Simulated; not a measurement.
CuTe: reading a single point

```xyz
4
Lattice="3.1945 0.0000 0.0000 0.0000 4.1432 0.0000 0.0000 0.0000 7.0430" Properties=species:S:1:pos:R:3 pbc="T T T"
Cu    0.7986    3.1074    3.1884
Cu    2.3959    1.0358    3.8546
Te    0.7986    1.0358    1.5586
Te    2.3959    3.1074    5.4844
```

The numbers come from plane-wave PAW DFT: PBE, no spin polarisation, 420 eV, 8×6×4 Γ-centred k points, methfessel-paxton occupations (width 0.0124 eV). Nothing was relaxed.

Question: What is the formation energy?

Answer: -0.06 eV an atom against the elements' usual phases (free molecules for gases, crystals otherwise, with no correction for O₂ or N₂), so it is bound against them; other compounds may still compete. Relaxing would lower it.

Question: Describe some of the short contacts.

Answer: Cu–Te at 2.64 Å: least valence density 0.36 e/Å³ and ELF 0.36 there. Cu–Cu at 2.70 Å: least valence density 0.21 e/Å³ and ELF 0.21 there. Both are smooth PAW fields, read partly inside the augmentation spheres.

Question: What does the stress say?

Answer: The pressure is -1.3 GPa (compression positive), so with the atoms held at these fractions the cell would first shrink.

Question: Metal or insulator?

Answer: It is a metal, with about 1.6 states/eV a cell as the mean within 0.25 eV of the Fermi level, mostly Te p (68 %) and Cu d (26 %).

Origin: a database entry at a rescaled volume.

Cost: the run behind this (4 atoms in its input) needed 32 s on one thread (processor not recorded). The program was a development build.
